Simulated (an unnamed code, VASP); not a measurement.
# SiC in two plane-wave programs

Wanted: the spread between two codes on one cell, functional and k mesh. The cell is taken from a series of runs on this material, whose earlier steps may have relaxed, scaled, displaced or heated it; both programs get it as it stands.

Main program and level: unnamed code; plane waves, with VASP 6.6.1 beside it; PBEsol.

### 1. Set-up

The structure is hexagonal, space group P6_3mc (No. 186). Conventional cell: a = 3.079 Å, b = 3.079 Å, c = 20.146 Å, α = 90.00°, β = 90.00°, γ = 120.00°. Nearest to Si lie 4 C at 1.88 to 1.89 Å. Si has 4 C at 1.89 Å nearest. Nearest to Si lie 4 C at 1.89 Å. Nearest to C lie 4 Si at 1.89 Å. C has 4 Si at 1.88 to 1.89 Å nearest. Farther neighbours are not listed.

Coordinates:

```cif
data_structure
_symmetry_space_group_name_H-M 'P6_3mc'
_symmetry_Int_Tables_number 186
_cell_length_a 3.0790
_cell_length_b 3.0790
_cell_length_c 20.1460
_cell_angle_alpha 90.000
_cell_angle_beta 90.000
_cell_angle_gamma 120.000
_cell_volume 165.40
loop_
_atom_site_label
_atom_site_type_symbol
_atom_site_symmetry_multiplicity
_atom_site_Wyckoff_symbol
_atom_site_fract_x
_atom_site_fract_y
_atom_site_fract_z
_atom_site_occupancy
Si1 Si 2 b 0.66667 0.33333 0.37516 1
Si2 Si 2 a 0.00000 0.00000 0.50011 1
Si3 Si 2 b 0.66667 0.33333 0.12504 1
Si4 Si 2 b 0.66667 0.33333 0.75012 1
C1 C 2 b 0.66667 0.33333 0.21874 1
C2 C 2 b 0.66667 0.33333 0.84407 1
C3 C 2 a 0.00000 0.00000 0.59388 1
C4 C 2 b 0.66667 0.33333 0.46887 1
```

### 2. VASP: single point, PBEsol

With cell and atoms fixed, the geometry can't cause a difference; cores, projectors, grids and the points listed under the comparison can.

Lines of VASP's logs that name or quote its potential files are left out.

Contents of INCAR:

```
SYSTEM = SiC
PREC = Accurate
ENCUT = 520
EDIFF = 1E-06
NELM = 120
ISMEAR = 0
SIGMA = 0.01
LREAL = .FALSE.
ALGO = Normal
GGA = PS
NBANDS = 48
LORBIT = 11
LWAVE = .FALSE.
LCHARG = .FALSE.
ISIF = 2
LASPH = .TRUE.
GGA_COMPAT = .FALSE.
EFERMI = MIDGAP
KPAR = 4
```

Contents of POSCAR:

```
SiC
1.0
    3.0790000000      0.0000000000      0.0000000000
   -1.5395000000      2.6664922183      0.0000000000
    0.0000000000      0.0000000000     20.1460000000
Si C
8 8
Direct
    0.6666666567      0.3333333233      0.3751557565
    0.3333333233      0.6666666567      0.8751557565
    0.9999999900      0.9999999900      0.5001112134
    0.9999999900      0.9999999900      0.0001112134
    0.6666666567      0.3333333233      0.1250443651
    0.3333333233      0.6666666567      0.6250443651
    0.6666666567      0.3333333233      0.7501168178
    0.3333333233      0.6666666567      0.2501168178
    0.6666666567      0.3333333233      0.2187416652
    0.3333333233      0.6666666567      0.7187416652
    0.6666666567      0.3333333233      0.8440743183
    0.3333333233      0.6666666567      0.3440743183
    0.9999999900      0.9999999900      0.5938826558
    0.9999999900      0.9999999900      0.0938826558
    0.6666666567      0.3333333233      0.4688732079
    0.3333333233      0.6666666567      0.9688732079
```

Contents of KPOINTS:

```
Automatic mesh
0
Gamma
10 10 2
0 0 0
```

Potentials, in the order of the species: Si and C (PBE family, release 64).

The run is started by

```sh
mpirun -np 4 vasp_std
```

Numbers of over 12 decimals in the logs are rounded to 6 here.

What it wrote:

```text
[banner, memory and clock lines left out]
running    4 mpi-ranks, on    1 nodes
 distrk:  each k-point on    1 cores,    4 groups
 distr:  one band on    1 cores,    1 groups

 POSCAR found type information on POSCAR SiC
 POSCAR found :  2 types and      16 ions
|                                                                             |
|               ----> ADVICE to this user running VASP <----                  |
|                                                                             |
|     You enforced a specific xc type in the INCAR file but a different       |
|     [... a line on the potential file left out ...]
|     I HOPE YOU KNOW WHAT YOU ARE DOING!                                     |
|                                                                             |

 LDA part: xc-table for (Slater+PW92), standard interpolation
 POSCAR, INCAR and KPOINTS ok, starting setup
 FFT: planning ... GRIDC
 FFT: planning ... GRID_SOFT
 FFT: planning ... GRID
 WAVECAR not read
 entering main loop
       N       E                     dE             d eps       ncg     rms          rms(c)
DAV:   1     0.164768271750E+03    0.16477E+03   -0.28805E+04  2688   0.119E+03
DAV:   2    -0.124748185300E+03   -0.28952E+03   -0.27118E+03  3472   0.214E+02
DAV:   3    -0.141457588406E+03   -0.16709E+02   -0.16584E+02  3464   0.484E+01
DAV:   4    -0.141720938821E+03   -0.26335E+00   -0.26269E+00  3416   0.691E+00
DAV:   5    -0.141726575009E+03   -0.56362E-02   -0.56321E-02  3360   0.966E-01    0.247E+01
DAV:   6    -0.127912732113E+03    0.13814E+02   -0.39459E+01  3368   0.200E+01    0.113E+01
DAV:   7    -0.127448892600E+03    0.46384E+00   -0.42007E+00  3520   0.671E+00    0.456E+00
DAV:   8    -0.127349413004E+03    0.99480E-01   -0.30313E-01  3248   0.185E+00    0.140E+00
DAV:   9    -0.127334868775E+03    0.14544E-01   -0.37953E-02  3344   0.738E-01    0.191E-01
DAV:  10    -0.127335301828E+03   -0.43305E-03   -0.21817E-03  3232   0.183E-01    0.999E-02
DAV:  11    -0.127335340651E+03   -0.38824E-04   -0.15061E-04  3376   0.601E-02    0.168E-02
DAV:  12    -0.127335338093E+03    0.25583E-05   -0.10708E-05  3416   0.131E-02    0.892E-03
DAV:  13    -0.127335339013E+03   -0.91966E-06   -0.23262E-06  2360   0.578E-03
   1 F= -.12733534E+03 E0= -.12733534E+03  d E =0.000000E+00
```

From OUTCAR (step 2):

```text
ion  position               nearest neighbor table
   1  0.667  0.333  0.375-  12 1.88  12 1.88  12 1.88  15 1.89   3 3.08   3 3.08   3 3.08   8 3.08
                             8 3.08   8 3.08
   2  0.333  0.667  0.875-  11 1.88  11 1.88  11 1.88  16 1.89   4 3.08   4 3.08   4 3.08   7 3.08
                             7 3.08   7 3.08
   3  1.000  1.000  0.500-  15 1.89  15 1.89  15 1.89  13 1.89   6 3.08   6 3.08   6 3.08   1 3.08
                             1 3.08   1 3.08
   4  1.000  1.000  0.000-  16 1.89  16 1.89  16 1.89  14 1.89   5 3.08   5 3.08   5 3.08   2 3.08
                             2 3.08   2 3.08
   5  0.667  0.333  0.125-  14 1.89  14 1.89  14 1.89   9 1.89   4 3.08   4 3.08   4 3.08   8 3.08
                             8 3.08   8 3.08
   6  0.333  0.667  0.625-  13 1.89  13 1.89  13 1.89  10 1.89   3 3.08   3 3.08   3 3.08   7 3.08
                             7 3.08   7 3.08
   7  0.667  0.333  0.750-  10 1.89  10 1.89  10 1.89  11 1.89   2 3.08   2 3.08   2 3.08   6 3.08
                             6 3.08   6 3.08
   8  0.333  0.667  0.250-   9 1.89   9 1.89   9 1.89  12 1.89   1 3.08   1 3.08   1 3.08   5 3.08
                             5 3.08   5 3.08
   9  0.667  0.333  0.219-   8 1.89   8 1.89   8 1.89   5 1.89
  10  0.333  0.667  0.719-   7 1.89   7 1.89   7 1.89   6 1.89
  11  0.667  0.333  0.844-   2 1.88   2 1.88   2 1.88   7 1.89
  12  0.333  0.667  0.344-   1 1.88   1 1.88   1 1.88   8 1.89
  13  1.000  1.000  0.594-   6 1.89   6 1.89   6 1.89   3 1.89
  14  1.000  1.000  0.094-   5 1.89   5 1.89   5 1.89   4 1.89
  15  0.667  0.333  0.469-   3 1.89   3 1.89   3 1.89   1 1.89
  16  0.333  0.667  0.969-   4 1.89   4 1.89   4 1.89   2 1.89

  LATTYP: Found a hexagonal cell.
 ALAT       =     3.0790000000
 C/A-ratio  =     6.5430334524

 Subroutine GETGRP returns: Found 12 space group operations
 (whereof  6 operations were pure point group operations)

The static configuration has the point symmetry C_3v.
 The point group associated with its full space group is C_6v.

 Found     28 irreducible k-points:

   k-points           NKPTS =     28   k-points in BZ     NKDIM =     28   number of bands    NBANDS=     48

   dimension x,y,z NGX =    24 NGY =   24 NGZ =  150
   dimension x,y,z NGXF=    48 NGYF=   48 NGZF=  300

   ENCUT  =  520.0 eV  38.22 Ry    6.18 a.u.   5.72  5.72 37.46*2*pi/ulx,y,z

   NELECT =      64.0000    total number of electrons

 k-points in reciprocal lattice and weights: Automatic mesh
   0.00000000  0.00000000  0.00000000       0.005
   0.10000000  0.00000000  0.00000000       0.030
   0.20000000  0.00000000  0.00000000       0.030
   0.30000000  0.00000000  0.00000000       0.030
   0.40000000  0.00000000  0.00000000       0.030
   0.50000000  0.00000000  0.00000000       0.015
   0.10000000  0.10000000  0.00000000       0.030
   0.20000000  0.10000000  0.00000000       0.060
   0.30000000  0.10000000  0.00000000       0.060
[...]
0.40000000  0.20000000  0.50000000       0.030
   0.30000000  0.30000000  0.50000000       0.030

 average (electrostatic) potential at core
       1 -80.0777       2 -80.0777       3 -80.0812       4 -80.0812       5 -80.1128
       6 -80.1128       7 -80.1543       8 -80.1543       9 -45.0023      10 -45.0023
      11 -44.9175      12 -44.9175      13 -44.9436      14 -44.9436      15 -44.9186
      16 -44.9186

 E-fermi :   8.9278

 k-point     1 :       0.0000    0.0000    0.0000
  band No.  band energies     occupation
    ...
     28       7.9239      2.00000
     29       7.9239      2.00000
     30       8.0672      2.00000
     31       8.1028      2.00000
     32       8.1028      2.00000
     33      13.2647      0.00000
     34      13.3254      0.00000
     35      13.6613      0.00000
     36      13.9192      0.00000
     37      14.1277      0.00000
    ...

 k-point     2 :       0.1000    0.0000    0.0000
  band No.  band energies     occupation
    ...
     28       7.5261      2.00000
     29       7.7591      2.00000
     30       7.8021      2.00000
     31       7.9623      2.00000
     32       8.0335      2.00000
     33      13.5118      0.00000
     34      13.6381      0.00000
     35      13.7783      0.00000
     36      14.1183      0.00000
     37      14.1528      0.00000
    ...

 k-point     3 :       0.2000    0.0000    0.0000
  band No.  band energies     occupation
    ...
     28       6.9537      2.00000
     29       7.4092      2.00000
     30       7.4420      2.00000
     31       7.6560      2.00000
     32       7.7626      2.00000
     33      12.2906      0.00000
     34      12.5033      0.00000
     35      12.5901      0.00000
     36      13.0474      0.00000
     37      13.4333      0.00000
    ...

  Total        0.3949309      0.3949309      0.1598363      0.0000000      0.0000000      0.0000000
  in kB        3.8255407      3.8255407      1.5482716      0.0000000      0.0000000      0.0000000
  external PRESSURE =       3.0664510 kB  Pullay stress =       0.0000000 kB

  energy-cutoff  :      520.00
  volume of cell :      165.40
      direct lattice vectors                 reciprocal lattice vectors
     3.079000000  0.000000000  0.000000000     0.324780773  0.187512267  0.000000000
    -1.539500000  2.666492218  0.000000000     0.000000000  0.375024533  0.000000000
     0.000000000  0.000000000 20.146000000     0.000000000  0.000000000  0.049637645

 POSITION                                       TOTAL-FORCE (eV/Angst)
 -----------------------------------------------------------------------------------
      1.53950      0.88883      7.55789         0.000000      0.000000      0.004367
     -0.00000      1.77766     17.63089        -0.000000      0.000000      0.004367
      1.53950      2.66649     10.07524         0.000000      0.000000     -0.006433
      1.53950      2.66649      0.00224         0.000000      0.000000     -0.006433
      1.53950      0.88883      2.51914        -0.000000      0.000000     -0.013854
     -0.00000      1.77766     12.59214         0.000000      0.000000     -0.013854
      1.53950      0.88883     15.11185         0.000000      0.000000     -0.004184
     -0.00000      1.77766      5.03885        -0.000000      0.000000     -0.004184
      1.53950      0.88883      4.40677         0.000000      0.000000      0.002085
     -0.00000      1.77766     14.47977         0.000000     -0.000000      0.002085
      1.53950      0.88883     17.00472         0.000000      0.000000      0.009756
     -0.00000      1.77766      6.93172        -0.000000     -0.000000      0.009756
      1.53950      2.66649     11.96436        -0.000000      0.000000     -0.005175
      1.53950      2.66649      1.89136        -0.000000     -0.000000     -0.005175
      1.53950      0.88883      9.44592         0.000000     -0.000000      0.013438
     -0.00000      1.77766     19.51892        -0.000000     -0.000000      0.013438
 -----------------------------------------------------------------------------------
    total drift:                                0.000039      0.000067      0.000171

  FREE ENERGIE OF THE ION-ELECTRON SYSTEM (eV)
  ---------------------------------------------------
  free  energy   TOTEN  =      -127.3353390127 eV

  energy  without entropy=     -127.3353390127  energy(sigma->0) =     -127.33533901

 total charge
# of ion       s       p       d       tot
------------------------------------------
    1        0.709   0.971   0.000   1.680
    2        0.709   0.971   0.000   1.680
    3        0.709   0.974   0.000   1.682
    4        0.709   0.974   0.000   1.682
    5        0.709   0.974   0.000   1.682
    6        0.709   0.974   0.000   1.682
    7        0.709   0.972   0.000   1.681
    8        0.709   0.972   0.000   1.681
    9        0.833   1.699   0.000   2.532
   10        0.833   1.699   0.000   2.532
   11        0.833   1.701   0.000   2.534
   12        0.833   1.701   0.000   2.534
   13        0.833   1.700   0.000   2.533
   14        0.833   1.700   0.000   2.533
   15        0.833   1.700   0.000   2.533
   16        0.833   1.700   0.000   2.533
--------------------------------------------------
tot         12.334  21.381   0.000  33.715

[... 3 further parts left out ...]
```

The PAW data sets were made with PBE, which is usual practice but a small mismatch for other functionals.

(Continued in part 2 of 2.)

[Lines on the potential files, build, host, timing and source positions are cut from VASP's logs without a mark.]

[Logs are printed without paths, hosts, clocks, repeated set-up lines and the standing remarks that a program may print on its own settings, such as how far it seeks lower states.]

[Hosts, paths, dates, database ids (printed as entryN), source tags and the programs' standing remarks are cut or masked in the printed files.]

[VASP runs that did not converge can be left out without a line of their own.]
